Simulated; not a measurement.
# Structure relaxation of CaB2Rh2

These are results of an electronic-structure code, DFT PBEsol, scalar-relativistic, plane waves, PAW, not measurements.

The start is a database structure of CaB2Rh2, space group Fddd (No. 70).

Input of the last, converged step (default PAW datasets):

```yaml
crystal:
  lattice:
    - [0.0, 4.62, 5.303]
    - [2.916, 0.0, 5.303]
    - [2.916, 4.62, 0.0]
  atoms:
    - { symbol: Ca, position: [0.75, 0.75, 0.75] }
    - { symbol: Ca, position: [0.5, 0.5, 0.5] }
    - { symbol: B, position: [0.0745, 0.4255, 0.0745] }
    - { symbol: B, position: [0.4255, 0.0745, 0.4255] }
    - { symbol: B, position: [0.1755, 0.8245, 0.1755] }
    - { symbol: B, position: [0.8245, 0.1755, 0.8245] }
    - { symbol: Rh, position: [0.1207, 0.1207, 0.3793] }
    - { symbol: Rh, position: [0.3793, 0.3793, 0.1207] }
    - { symbol: Rh, position: [0.1293, 0.1293, 0.8707] }
    - { symbol: Rh, position: [0.8707, 0.8707, 0.1293] }
basis:
  ecutwfc: 420
kpoints:
  mp_grid: { grid: [8, 8, 8] }
hamiltonian:
  xc: pbesol
scf:
  occupations: { method: gaussian, width: 0.1 }
output:
  forces: true
  stress: true
  eigenvalues: true
relax:
  adjacent_minimum: "off"
  f_tol: 0.01
  max_steps: 80
  cell: { stress_tol: 0.05 }
```

Launched as:

```bash
dft run input.yaml --threads 1 --pin off --max-ram 2560MiB --backend cpu --events-out ev --progress --plain --runs-dir out
```

The run took 100 s on 1 thread of AMD EPYC 9R45 96-Core Processor (Zen 5), with other jobs on the host, peak memory 0.9 GiB.

End of the output:

```
SCF converged after 8 iterations
Free energy (F): -29559.251629 eV
Harris-Foulkes:  -29559.251629 eV  (|F-HF|=7.28e-12)
Internal energy: -29559.242516 eV  (E = F + TS)
E sigma→0 (E₀):  -29559.247073 eV
Entropy (-TS):   -0.009113 eV (-0.911 meV/atom)
Fermi energy:    13.691643 eV
--- Per-component energies (eV) ---
  E_band       = -1023.365497
  E_kinetic    = 3042.517909
  E_local      = -10933.282446  (includes V_loc(G=0)·N_el)
  E_nonlocal   = 1600.283741
  E_hartree    = 4051.414003
  E_xc         = -1284.248480
  E_vxc        = -1608.001504  (∫ρ·V_xc dr)
  E_paw        = -16070.803298  (= ΣΔE_a)
  E_vpaw       = -1227.714533  (= ΣTr[D̂ρ^β])
  E_aug_tail   = 0.003340  (compensation charges beyond the density's cutoff)
  E_ewald      = -9966.528517
  E_core_change = 1.401231  (= ΣΔE_core)
  E_smearing   = -0.009113  (= −TS)
  E_closure    =  0.000000  (closes the sum)
  Σ components = -29559.251629   (vs F -29559.251629, Δ=0.00e0)
--- Forces (eV/Å), atoms counted from 1 ---
  atom   1  Ca     0.00000000     0.00000000     0.00000000
  atom   2  Ca     0.00000000     0.00000000     0.00000000
  atom   3  B      0.00000000    -0.00017175     0.00000000
  atom   4  B      0.00000000     0.00017175     0.00000000
  atom   5  B      0.00000000     0.00017175     0.00000000
  atom   6  B      0.00000000    -0.00017175     0.00000000
  atom   7  Rh     0.00000000     0.00000000     0.00017455
  atom   8  Rh     0.00000000     0.00000000    -0.00017455
  atom   9  Rh     0.00000000     0.00000000    -0.00017455
  atom  10  Rh     0.00000000     0.00000000     0.00017455
  max |Σ_I F_I| component: 1.73e-17 eV/Å
--- Stress (GPa, compression-positive) ---
        0.004546       0.000000       0.000000
        0.000000      -0.005353       0.000000
        0.000000       0.000000      -0.008051
  P = ⅓ Tr σ = -0.0030 GPa (-0.030 kbar)
--- Relaxed structure (6 steps of the walk, 6 accepted, 1 SCFs on fresh bases) ---
  F+E_penalty+E_count = -29559.25162937 eV   max|allowed force component| = 1.745e-4 eV/Å   (the final SCF, on the basis selected at the relaxed cell)
  cell:  # Å, volume = 141.4561 Å³
    - [0.0, 4.587413, 5.250211]
    - [2.936615, 0.0, 5.250211]
    - [2.936615, 4.587413, 0.0]
  atoms:
    - { symbol: Ca, position: [0.750000, 0.750000, 0.750000] }
    - { symbol: Ca, position: [0.500000, 0.500000, 0.500000] }
    - { symbol: B, position: [0.073339, 0.426661, 0.073339] }
    - { symbol: B, position: [0.426661, 0.073339, 0.426661] }
    - { symbol: B, position: [0.176661, 0.823339, 0.176661] }
    - { symbol: B, position: [0.823339, 0.176661, 0.823339] }
    - { symbol: Rh, position: [0.120298, 0.120298, 0.379702] }
    - { symbol: Rh, position: [0.379702, 0.379702, 0.120298] }
    - { symbol: Rh, position: [0.129702, 0.129702, 0.870298] }
    - { symbol: Rh, position: [0.870298, 0.870298, 0.129702] }
```

Absolute energies hang on the potentials; compare differences alone.

The result has space group Fddd (No. 70). Around Ca lie 6 B at 2.97–3.08 Å, 4 Rh at 3.00 Å, 4 Rh at 3.24 Å and 4 B at 3.35 Å (next Ca at 3.78 Å); around B lie 4 Rh at 2.05–2.12 Å; around Rh lie 4 B at 2.05–2.12 Å.

Against the elements it lies at -0.61 eV/atom. The zero of energy is the elements' standard structures at the same level; no fitted shifts are applied.

The k mesh leaves about 4 meV/atom of noise in metals.

Symmetry constrained the relaxation, so the result can be a saddle point.